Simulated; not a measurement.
# MnNi3 (Pm-3m): further runs, part 2 of 2

Earlier steps stand in the parts before.

**3. Elastic constants, PBEsol, collinear spin, ferromagnetic start**

The input, input.yaml:

```yaml
crystal:
  lattice:
    - [3.593, 0.0, 0.0]
    - [0.0, 3.593, 0.0]
    - [0.0, 0.0, 3.593]
  atoms:
    - { symbol: Ni, position: [0.5, 0.5, 0.0], spin: 1.0 }
    - { symbol: Ni, position: [0.5, 0.0, 0.5], spin: 1.0 }
    - { symbol: Ni, position: [0.0, 0.5, 0.5], spin: 1.0 }
    - { symbol: Mn, position: [0.0, 0.0, 0.0], spin: 4.0 }
hamiltonian:
  xc: pbesol
  pseudopotentials: { kind: paw }
magnetization:
  spin_polarized: true
kpoints:
  mp_grid: { grid: [6, 6, 6] }
scf:
  occupations: { method: fermi_dirac, width: 0.05 }
output:
  forces: true
  stress: true
elastic:
  mode: relaxed_ion
  stencil: two_point
```

Potentials or basis: built-in PAW.

Run with:

```sh
$ dft run input.yaml --threads 2 --pin off --max-ram 5632MiB --backend cpu --events-out ev --progress --plain --runs-dir out
```

Log:

```text
Warning: RAYON_NUM_THREADS=2 ignored (pool sized by the plan → 2); use --threads N
Engine: dft, aarch64-unknown-linux-gnu
Pseudopotentials: kind: paw
Pseudopotential: Ni, paw, valence charge 18, recommended cutoff 420 eV (normal), Ni.paw
Pseudopotential: Mn, paw, valence charge 15, recommended cutoff 420 eV (normal), Mn.paw
Functional definition: PBEsol
  exchange = pbesol_x
  correlation = pbesol_c
Crystal: 4 atoms, lattice volume = 46.384 Å³
Basis set: ecut = 420 eV, 925 PW (Γ), exchange–correlation on 50×50×50 points (8 copies of the dense FFT grid, shifted against one another)
Bands: 46, of which v1, the nominal top of the filled ones, is band 35 counted from 1 (34 counted from 0)
Symmetry: 48 space group operations
Space group: Pm-3m (ITA 221), of the structure as read, at distance tolerance 3.6e-5 Å
Magnetic group: BNS 221.92 (UNI 1594), of the structure as read, at distance tolerance 3.6e-5 Å
k-points: 20 of 216
Non-local potential: Ni, projectors of the file, l = 0: 3, l = 1: 2, l = 2: 3, l = 3: 1
Non-local potential: Mn, projectors of the file, l = 0: 3, l = 1: 2, l = 2: 3, l = 3: 1
PAW form: soft (Blöchl's): semilocal exchange-correlation on the pseudo side does not see the compensation charge
PAW frozen core: Ni, regenerated for the run's functional, and the local potential with it (the file was generated under x = pbe(κ = 0.804, μ = 0.2195149727645171), c = pbe(β = 0.06672455060314922))
PAW frozen core: Mn, regenerated for the run's functional, and the local potential with it (the file was generated under x = pbe(κ = 0.804, μ = 0.2195149727645171), c = pbe(β = 0.06672455060314922))
PAW one-centre angular grid: Ni, 590 points (default); XC on 64 Gauss nodes
PAW one-centre angular grid: Mn, 590 points (default); XC on 64 Gauss nodes
Initial density: superposition of atomic densities (chi_scale 0.1, normalization cell)
Starting moments: Σ|m| = 7 μB on 4 of 4 sites
Initial wavefunctions: pseudopotential atomic-orbital guess
Functional: x = pbesol(κ = 0.804, μ = 0.12345679012345678), c = pbesol(β = 0.046)
SCF 1 converged in 13 iterations: F = -21283.880612 eV  dr2 = 1.54e-8
a single point of the input's cell can leave the moments in the input for a lower state (scf.lower_state_search): this run first made a single point of its cell. This run's own SCFs start from the density of the state that the single point found, with the moments in the input. The single point stayed on the moments in the input.
Initial density: read from a saved state, or passed on in memory by an earlier SCF of this step, an earlier step, the calling program or the single point that the run made first
Stability of the state it starts from, as read at its close in the collinear treatment: not read negative (Ritz values of 1 − χ₀K, real part plus size of imaginary part, from 0.61 to 1.0, by its mixing steps under the symmetry group of the SCF that read it); its run was given moments
Starting moments: Σ|m| = 7 μB on 4 of 4 sites; this step starts from the density that it was given
iter 1 solved again at ethr=1.42e-9 eV; its pass at ethr=3.10e-3 eV (dr2=9.80e-7 eV) is discarded
SCF iter   1: F=—  HF=-21283.880612 eV  |F-HF|=—  |Δ(HF+E_count)|=         —  Δρ=1.06e-6 (↑1.06e-6 ↓7.85e-7)  dr2=6.15e-10  dr2_m=6.85e-11  M=4.792 μB ∫|m|=5.173 μB  β_m=0.65  ethr=1.42e-9  ⟨swp⟩=4.7  Hψ=13692  notcnv=0
preconditioner: auto → none  [metal: Δε(μ)=0.054 eV  Ē_g=9.072 eV  σ=0.050 eV  W_gap=0.26  n_scr=6 (ndim 8)  ℏωp=33.2 eV  f_vac=0.000  D(μ)=3.72/eV (n_scr^D=32)]
SCF iter   2: F=—  HF=-21283.880612 eV  |F-HF|=—  |Δ(HF+E_count)|=   1.76e-7  Δρ=1.17e-6 (↑1.09e-6 ↓1.17e-6)  dr2=1.40e-9  dr2_m=2.79e-11  M=4.792 μB ∫|m|=5.173 μB  β_m=0.30  ethr=8.91e-13 (applied; sched 1.00e-12)  ⟨swp⟩=2.6  Hψ=3492  notcnv=0
[... 113 lines left out ...]
  E_local      = -12340.338323  (includes V_loc(G=0)·N_el)
  E_nonlocal   = 2154.136591
  E_hartree    = 5139.077977
  E_xc         = -365.221364
  E_vxc        = -471.622736  (∫ρ·V_xc dr)
  E_paw        = -6055.867677  (= ΣΔE_a)
  E_vpaw       = -1868.672502  (= ΣTr[D̂ρ^β])
  E_aug_tail   = 0.001320  (compensation charges beyond the density's cutoff)
  E_ewald      = -10965.756493
  E_core_change = 0.761517  (= ΣΔE_core)
  E_smearing   = -0.032708  (= −TS)
  E_closure    = 0.000000  (closes the sum)
  Σ components = -21283.880612   (vs F -21283.880612, Δ=0.00e0)
--- Forces (eV/Å), atoms counted from 1 ---
  atom   1  Ni    -0.00000000    -0.00000000     0.00000000
  atom   2  Ni    -0.00000000    -0.00000000     0.00000000
  atom   3  Ni     0.00000000    -0.00000000     0.00000000
  atom   4  Mn    -0.00000000     0.00000000     0.00000000
  max |Σ_I F_I| component: 4.94e-29 eV/Å
--- Stress (GPa, compression-positive) ---
      -12.871352       0.000000       0.000000
        0.000000     -12.871352       0.000000
        0.000000       0.000000     -12.871352
  P = ⅓ Tr σ = -12.8714 GPa (-128.714 kbar)
--- Band table (eV; the first three rows and the last of 40) ---
  k-point 0 ↑: bands = ["-86.0155", "-85.9901", "-85.9901", "-63.1729", "-46.5884", "-46.5884", "-46.5884", "-46.5218", "-46.5218", "-46.5218", "-46.4689", "-46.4689", "-46.4689", "-32.0334", "-32.0334", "-32.0334", "8.3923", "12.3658", "12.3658", "12.9333", "13.0903", "13.0903", "13.0903", "14.9030", "14.9030", "14.9030", "16.0174", "16.0174", "16.5234", "16.6872", "16.6872", "16.6872", "16.8695", "16.8695", "17.1933", "17.1933", "17.1933", "19.4359", "19.4359", "19.4359", "25.9855", "25.9855", "26.4993", "30.7800", "30.7800", "30.7800"]
  k-point 1 ↑: bands = ["-86.0140", "-85.9916", "-85.9901", "-63.1729", "-46.5839", "-46.5839", "-46.5809", "-46.5231", "-46.5231", "-46.5221", "-46.4769", "-46.4721", "-46.4721", "-32.0355", "-32.0336", "-32.0336", "8.7415", "12.4463", "12.5432", "13.0571", "13.2018", "13.2144", "13.2144", "14.7716", "15.0050", "15.0050", "15.8964", "16.0644", "16.1541", "16.1541", "16.4043", "16.6875", "16.7098", "16.7756", "16.8102", "16.8102", "17.1923", "18.0029", "20.4543", "20.4543", "26.0684", "26.3558", "28.2294", "29.6351", "29.6351", "29.7870"]
  k-point 2 ↑: bands = ["-86.0101", "-85.9954", "-85.9901", "-63.1728", "-46.5732", "-46.5732", "-46.5605", "-46.5270", "-46.5270", "-46.5227", "-46.4981", "-46.4787", "-46.4787", "-32.0395", "-32.0339", "-32.0339", "9.7401", "12.2851", "12.9631", "13.4126", "13.5120", "13.5892", "13.5892", "14.4215", "15.1230", "15.1230", "15.3024", "15.3024", "15.5881", "16.0412", "16.0595", "16.1952", "16.3067", "16.3067", "16.3497", "16.5876", "16.6880", "17.1906", "22.3841", "22.3841", "26.3664", "26.5616", "27.1458", "27.1458", "28.1955", "29.1531"]
  k-point 19 ↓: bands = ["-85.2963", "-85.2963", "-85.2963", "-59.6431", "-45.9195", "-45.9125", "-45.9125", "-45.9125", "-45.8083", "-45.8083", "-45.8083", "-45.7652", "-45.7652", "-28.5799", "-28.5799", "-28.5799", "13.0327", "13.0327", "13.0327", "13.2222", "15.4585", "15.4585", "15.4585", "15.7183", "15.7183", "15.7183", "15.9875", "15.9875", "16.7248", "17.0109", "17.0109", "17.0109", "17.2843", "17.2843", "17.2843", "18.6631", "18.6631", "18.6631", "19.3744", "19.3744", "23.7186", "23.7186", "23.7186", "24.3200", "37.9475", "37.9475"]
--- Elastic constants: 2 strain directions × 2 members + reference (group order 48) ---
  dense FFT box of the reference and of every strained cell: 25×25×25
  strains applied: 11, 23; error gains: componentwise 1.00 (the most a stress slope's error grows in a printed constant), spectral 1.73 (1 for all six strains in a standard setting)
  C = ∂σ_k/∂η_j (tension-positive GPa; Voigt order 11 22 33 23 13 12):
       218.574    104.023    104.023     -0.000     -0.000     -0.000
       104.023    218.574    104.023     -0.000     -0.000     -0.000
       104.023    104.023    218.574     -0.000     -0.000     -0.000
         0.000      0.000     -0.000    113.516      0.000      0.000
        -0.000     -0.000      0.000     -0.000    113.516      0.000
         0.000     -0.000      0.000      0.000     -0.000    113.516
  reference stress σ⁰ (GPa):     12.871     12.871     12.871     -0.000     -0.000     -0.000
  C* (energy form; C + prestress term) asymmetry max|C*_kj − C*_jk| = 1.421e-14 GPa — a small one proves nothing (zero by symmetry where the batch's group is 432, −43m or m−3m); a large one is finite-difference/SCF noise where every solve meets its electron count
  moduli (Voigt/Reuss/Hill, GPa): K = 142.21/142.21/142.21   G = 91.02/81.50/86.26   E = 215.26   ν = 0.248
  mechanically stable: yes (min eigenvalue of sym C = 113.52 GPa)
  strain η (Voigt 11):  stress-route row diagonal C_11 = 218.57 GPa, energy-path curvature d²(F+E_count+ΔE)/dδ²/Ω₀ = 217.86 GPa
         δ    σ_11 (GPa)             F (eV)   n_scf  n_hpsi   n_pw
    -2.000e-3      12.4334      -21283.8879571      16   85216    928   relax 0 steps, max|allowed force component| 2.21e-29 eV/Å
     2.000e-3      13.3077      -21283.8730434      24  121827    931   relax 0 steps, max|allowed force component| 1.20e-28 eV/Å
  strain η (Voigt 23):  stress-route row diagonal C_44 = 113.52 GPa, energy-path curvature d²(F+E_count+ΔE)/dδ²/Ω₀ = 107.03 GPa
         δ    σ_23 (GPa)             F (eV)   n_scf  n_hpsi   n_pw
    -2.000e-3      -0.2270      -21283.8805618      13  104506    929   relax 0 steps, max|allowed force component| 1.26e-29 eV/Å
     2.000e-3       0.2270      -21283.8805618      11   83951    929   relax 0 steps, max|allowed force component| 2.76e-30 eV/Å
```

elastic.tsv:

```text
[... 16 lines left out ...]
6	4.0012889795e-29	-4.4210475611e-29	6.3108872418e-30	1.0940280887e-30	-2.2662060426e-61	1.1351620650e2	-2.7793334197e-16	-2.7793334197e-16	-2.7793334197e-16	1.0940280887e-30	-2.2662060426e-61	1.1351620650e2	2.5571797216e-33	-1.2566775257e-32	1.9259299444e-34	-2.4161460564e-34	-8.6107407821e-66	-2.3579211183e-2
```

elastic_members.tsv:

```text
# convention: tension-positive GPa; Voigt order 11 22 33 23 13 12; engineering shear strains; stresses and constants hold the Pulay correction, whose part of sigma0, of c and of each member's stress the lines and columns named pulay_correction_..._gpa give (of c_energy it is that of c and, on the columns of strains 1 to 3, that of sigma0; of a layer's constants it is that of c in the plane, times a tenth of its plane spacing in ang); where a line pulay_correction_withheld stands none holds it
[... 10 lines left out ...]
3	2.0000000000e-3	1.2872473372e1	1.2870909968e1	1.2870909968e1	2.2703237923e-1	0.0000000000e0	-1.3896667098e-16	-2.1283880562e4	-2.1283864207e4	11	83951	929	0	2.7610131683e-30	0.0000000000e0	-5.0819877179e-2	-5.0826546327e-2	-5.0826546327e-2	-4.7158688928e-5	1.6963704954e-20	-0.0000000000e0	-2.6961210490e-5	0.0000000000e0
```

It took 51 s on 2 threads of Arm Neoverse V1, shared host; peak memory 0.51 GiB.

Results:

```yaml
Free_energy: -21283.8806 eV
Pressure: -12.9 GPa
Band_gap_on_the_k_mesh: none (metal or under the smearing width)
Net_moment: 4.79 μB per cell
Absolute_moment: 5.18 μB per cell
Site_moments: Ni +0.53; Mn +3.20 μB
Elastic_constants_C11_C12_C44: 219, 104, 114 GPa
Voigt_bulk_modulus: 142 GPa
```

Levels at points of the mesh, in eV from the Fermi level:
Spin up:
```tsv
k point	band 35	band 36	band 37	band 38	band 39	band 40
(0.00, 0.00, 0.00)	0.11	0.11	0.11	2.35	2.35	2.35
(0.00, 0.00, -0.50)	-0.73	-0.67	-0.39	0.11	7.53	7.53
(0.00, -0.50, -0.50)	-1.03	-1.03	0.90	0.90	1.43	1.52
(-0.50, -0.50, -0.50)	-0.24	-0.20	-0.20	-0.19	-0.19	-0.19
```
Spin down:
| k point | band 29 | band 30 | band 31 | band 32 | band 33 | band 34 | band 35 | band 36 |
| --- | --- | --- | --- | --- | --- | --- | --- | --- |
| (0.00, 0.00, 0.00) | 0.15 | 0.40 | 0.40 | 0.40 | 1.91 | 1.91 | 2.44 | 2.44 |
| (0.00, 0.00, -0.50) | -0.80 | -0.80 | -0.68 | -0.25 | 0.40 | 0.89 | 0.89 | 1.49 |
| (0.00, -0.50, -0.50) | -1.02 | -1.02 | -0.99 | -0.70 | -0.50 | 1.26 | 1.26 | 1.51 |
| (-0.50, -0.50, -0.50) | -0.36 | -0.07 | -0.07 | -0.07 | 0.20 | 0.20 | 0.20 | 1.58 |

Elastic tensor in Voigt notation (GPa, in the Cartesian axes of the cell as first typed):
```
219 104 104   0   0   0
104 219 104   0   0   0
104 104 219   0   0   0
  0   0   0 114   0   0
  0   0   0   0 114   0
  0   0   0   0   0 114
```

Caveat: the cell is more than 3 GPa from zero pressure, which shifts response properties; elastic constants of metals need much finer meshes, so these are rough; the PAW data sets come from PBE, with cores solved anew for the run's functional, which leaves a small shift of forces and pressure.
